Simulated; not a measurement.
A plane-wave DFT run (scalar-relativistic PAW potentials unless the input names others): input and command.

```yaml
crystal:
  lattice:
    - [4.6423430782, 0.0, 0.0]
    - [0.0, 4.6423430782, 0.0]
    - [0.0, 0.0, 4.6423430782]
  atoms:
    - { symbol: Cr, position: [0.25, 0.0, 0.5] }
    - { symbol: Cr, position: [0.5, 0.75, 0.0] }
    - { symbol: Cr, position: [0.75, 0.0, 0.5] }
    - { symbol: Cr, position: [0.5, 0.25, 0.0] }
    - { symbol: Cr, position: [0.0, 0.5, 0.75] }
    - { symbol: Cr, position: [0.0, 0.5, 0.25] }
    - { symbol: Os, position: [0.0, 0.0, 0.0] }
    - { symbol: Os, position: [0.5, 0.5, 0.5] }
basis:
  ecutwfc: 420
  ecutrho_ratio: 0
kpoints:
  mp_grid: { grid: [8, 8, 8] }
hamiltonian:
  xc: pbe
scf:
  occupations: { method: gaussian, width: 0.1 }
  max_iter: 60
output:
  forces: true
  eigenvalues: true
  stress: true
```

```bash
dft run input.yaml --threads 2 --pin off --max-ram 5120MiB --backend cpu --events-out ev --progress --plain --runs-dir out
```

Q: What will the program do with this input?

A: The program refuses it, because of a density cutoff too low for products of the waves, which reach up to 4 times the waves' cutoff (basis.ecutrho_ratio: not typed → 0). Without that key it is accepted.

Abridged log:
```
Error: invalid value for `basis.ecutrho_ratio`: must be in [1, 1024]; got 0
```